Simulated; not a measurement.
Write the native input for the program that does the following.

* Task: relaxation of cell and atoms
* Functional: BLYP
* Dispersion: D3(BJ)
* Potentials or basis: built-in PAW
* Cutoff: 420 eV (not typed: the program's choice for these potentials)
* k mesh: 5 × 6 × 5
* Occupations: fermi-dirac, width 0.05 eV
* Spin: collinear spin, ferromagnetic start
* Starting moments: [2.0, 2.0, 2.0, 2.0, 0.0, 0.0, 0.0, 0.0, 0.0, 0.0, 0.0, 0.0] μB

The system is VO2.

```
CELL_PARAMETERS angstrom
5.43648 0.00000 0.00000
0.00000 4.50496 0.00000
-2.03680 0.00000 5.03763
ATOMIC_POSITIONS crystal
V 0.24917 0.00422 0.24518
V 0.75083 0.50422 0.25482
V 0.75083 0.99578 0.75482
V 0.24917 0.49578 0.74518
O 0.40081 0.29863 0.10095
O 0.59919 0.79863 0.39905
O 0.59919 0.70137 0.89905
O 0.40081 0.20137 0.60095
O 0.10015 0.79831 0.90094
O 0.89985 0.29831 0.59906
O 0.89985 0.20169 0.09906
O 0.10015 0.70169 0.40094
```

The cell is a database's computed one.

One way to write it, as run:

input.yaml

```yaml
crystal:
  lattice:
    - [5.4364849039, 0.0, 0.0]
    - [0.0, 4.504956, 0.0]
    - [-2.0368015928, 0.0, 5.0376292691]
  atoms:
    - { symbol: V, position: [0.249167, 0.004216, 0.245184], spin: 2.0 }
    - { symbol: V, position: [0.750833, 0.504216, 0.254816], spin: 2.0 }
    - { symbol: V, position: [0.750833, 0.995784, 0.754816], spin: 2.0 }
    - { symbol: V, position: [0.249167, 0.495784, 0.745184], spin: 2.0 }
    - { symbol: O, position: [0.400806, 0.298629, 0.10095] }
    - { symbol: O, position: [0.599194, 0.798629, 0.39905] }
    - { symbol: O, position: [0.599194, 0.701371, 0.89905] }
    - { symbol: O, position: [0.400806, 0.201371, 0.60095] }
    - { symbol: O, position: [0.100155, 0.798315, 0.90094] }
    - { symbol: O, position: [0.899845, 0.298315, 0.59906] }
    - { symbol: O, position: [0.899845, 0.201685, 0.09906] }
    - { symbol: O, position: [0.100155, 0.701685, 0.40094] }
hamiltonian:
  xc: blyp
  pseudopotentials: { kind: paw }
  dispersion: d3bj
magnetization:
  spin_polarized: true
kpoints:
  mp_grid: { grid: [5, 6, 5] }
scf:
  occupations: { method: fermi_dirac, width: 0.05 }
output:
  forces: true
  stress: true
  write_density: true
  write_potential: true
  elf: true
  volumetric_format: npy
relax:
  f_tol: 0.01
  max_steps: 40
  cell: { stress_tol: 0.05 }
```

Potentials or basis: built-in PAW.

Run with:

```bash
$ dft run input.yaml --threads 4 --pin off --max-ram 11264MiB --backend cpu --events-out ev --progress --plain --runs-dir out
```

Results of the run:

```yaml
Relaxed_volume: 9.84 Å³/atom
Relaxed_cell: a = 5.372 Å, b = 4.559 Å, c = 5.372 Å, α = 90.00°, β = 116.12°, γ = 90.00°
Space_group_after_relaxing_to_0.05_Å: P4_2/mnm (No. 136)
Energy_gained_by_relaxing: 47.3 meV/atom
Ionic_steps: 10
Pressure_after_relaxing: 0.0 GPa
Band_gap_on_the_k_mesh: none (metal or under the smearing width)
Net_moment: 3.99 μB per cell
Absolute_moment: 4.69 μB per cell
Site_moments: V +0.83; O -0.04 μB
```

Caveat: the plane-wave basis is chosen anew once the cell has moved, so the energies of steps on either side of that aren't comparable; the pressure holds a Pulay correction of +1.0 GPa for the finite cutoff; semilocal functionals often make such compounds metallic where correlation or magnetic order opens a gap, which also shifts bond lengths; pairwise dispersion overbinds metals, which lowers pressure and volume; the PAW data sets come from PBE, with cores solved anew for the run's functional, which leaves a small shift of forces and pressure.

Wall time 5.9 min on 4 threads of Intel(R) Xeon(R) Processor @ 2.50GHz (Skylake/Cascade Lake), with other jobs on the host, peak memory 1 GiB.
